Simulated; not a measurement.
The following input was run with an electronic-structure code.

```yaml
crystal:
  lattice:
    - [2.3193613363, -1.5433832225, 0.0501186436]
    - [2.3193613363, 1.5433832225, 0.0501186436]
    - [0.0767550834, 0.0, 4.2774513048]
  atoms:
    - { symbol: Nb, position: [0.0, 0.0, 0.0] }
    - { symbol: Ru, position: [0.5, 0.5, 0.5] }
basis:
  ecutwfc: 420
kpoints:
  mp_grid: { grid: [16, 16, 10] }
hamiltonian:
  xc: pbesol
scf:
  occupations: { method: gaussian, width: 0.1 }
output:
  forces: true
  stress: true
  eigenvalues: true
  populations: true
```

It can be run as
```bash
dft run input.yaml --threads 1 --pin off --backend cpu --events-out ev --progress --plain --runs-dir out  # memory cap (--max-ram) not shown
```

Level of theory: DFT PBEsol, scalar-relativistic, plane waves, PAW.

From the run's log, abridged (iterations and final results):

```
SCF iter   1: F=—  HF=-10312.048075 eV  |F-HF|=—  |Δ(HF+E_count)|=         —  Δρ=1.30e-2  dr2=8.49e-2  ethr=1.77e-3  ⟨swp⟩=5.0  Hψ=54016  notcnv=0
SCF iter   2: F=—  HF=-10312.042700 eV  |F-HF|=—  |Δ(HF+E_count)|=   5.37e-3  Δρ=8.74e-3  dr2=5.00e-2  ethr=2.93e-4  ⟨swp⟩=1.0  Hψ=18630  notcnv=0
SCF iter   3: F=—  HF=-10312.037234 eV  |F-HF|=—  |Δ(HF+E_count)|=   5.47e-3  Δρ=1.49e-3  dr2=6.16e-4  ethr=1.73e-4  ⟨swp⟩=1.0  Hψ=12944  notcnv=0
SCF iter   4: F=—  HF=-10312.037158 eV  |F-HF|=—  |Δ(HF+E_count)|=   7.65e-5  Δρ=3.85e-4  dr2=3.39e-5  ethr=2.12e-6  ⟨swp⟩=2.0  Hψ=22639  notcnv=0
SCF iter   5: F=—  HF=-10312.037166 eV  |F-HF|=—  |Δ(HF+E_count)|=   8.09e-6  Δρ=9.54e-5  dr2=1.95e-6  ethr=1.17e-7  ⟨swp⟩=2.0  Hψ=21636  notcnv=0
SCF iter   6: F=-10312.037165 eV  HF=-10312.037165 eV  |F-HF|=3.26e-8  |Δ(HF+E_count)|=   5.14e-7  Δρ=2.01e-5  dr2=5.82e-8  ethr=3.45e-10  ⟨swp⟩=3.8  Hψ=61507  notcnv=0
SCF 1 converged in 6 iterations: F = -10312.037165 eV  dr2 = 5.82e-8
SCF converged after 6 iterations
Free energy (F): -10312.037165 eV
Harris-Foulkes:  -10312.037165 eV  (|F-HF|=3.26e-8)
Internal energy: -10312.025973 eV  (E = F + TS)
E sigma→0 (E₀):  -10312.031569 eV
Entropy (-TS):   -0.011192 eV (-5.596 meV/atom)
Fermi energy:    21.177988 eV
--- Per-component energies (eV) ---
  E_band       = -120.822685
  E_kinetic    = 912.355808
  E_local      = -2030.051516  (includes V_loc(G=0)·N_el)
  E_nonlocal   = 466.620332
  E_hartree    = 657.420064
  E_xc         = -365.015114
  E_vxc        = -452.570388  (∫ρ·V_xc dr)
  E_paw        = -6417.605729  (= ΣΔE_a)
  E_vpaw       = -332.014505  (= ΣTr[D̂ρ^β])
  E_aug_tail   = -0.000173  (compensation charges beyond the density's cutoff)
  E_ewald      = -3536.191649
  E_core_change = 0.442005  (= ΣΔE_core)
  E_smearing   = -0.011192  (= −TS)
--- Forces (eV/Å), atoms counted from 1 ---
  atom   1  Nb     0.00000000     0.00000000     0.00000000
  atom   2  Ru     0.00000000     0.00000000     0.00000000
--- Stress (GPa, compression-positive) ---
       -2.487122       0.000000      -2.444207
        0.000000       6.830416       0.000000
       -2.444203       0.000000       2.009089
  P = ⅓ Tr σ = 2.1175 GPa (21.175 kbar)
--- Band table (eV; the first three rows and the last of 690) ---
  k-point 0: bands = ["-51.5551", "-33.7060", "-21.6585", "-21.4373", "-21.2297", "-9.8736", "-9.1761", "-8.9609", "13.8835", "15.6827", "17.7332", "18.7240", "19.0645", "20.6731", "20.9259", "21.4215", "23.4513", "23.5580", "24.4757"]
  k-point 1: bands = ["-51.5551", "-33.7067", "-21.6546", "-21.4371", "-21.2297", "-9.8835", "-9.1777", "-8.9609", "14.0040", "15.7373", "17.7664", "18.8244", "19.1025", "20.6129", "20.9117", "21.2512", "23.1794", "23.4979", "24.4466"]
  k-point 2: bands = ["-51.5550", "-33.7087", "-21.6444", "-21.4365", "-21.2296", "-9.9094", "-9.1818", "-8.9607", "14.3488", "15.8873", "17.8597", "19.1139", "19.2114", "20.4506", "20.7439", "20.9185", "22.5369", "23.2888", "24.3698"]
  k-point 689: bands = ["-51.4807", "-33.4271", "-21.7412", "-21.6165", "-21.5411", "-10.4730", "-9.7140", "-9.6879", "16.6363", "17.2604", "17.3721", "17.8847", "19.2871", "19.9290", "21.5100", "22.5019", "22.5605", "26.9133", "28.3772"]
--- Löwdin populations: 2 sites ---
  site symbol q [e]
     0     Nb     12.9291
     1     Ru     15.9206
  spilling = 0.005183 (of n_electrons = 29.000000)
```

Self-consistency was reached.

Timing: the PBEsol single point behind this (2 atoms in its input) took 22 s (wall time) on one thread (processor not recorded). The program was a development build.
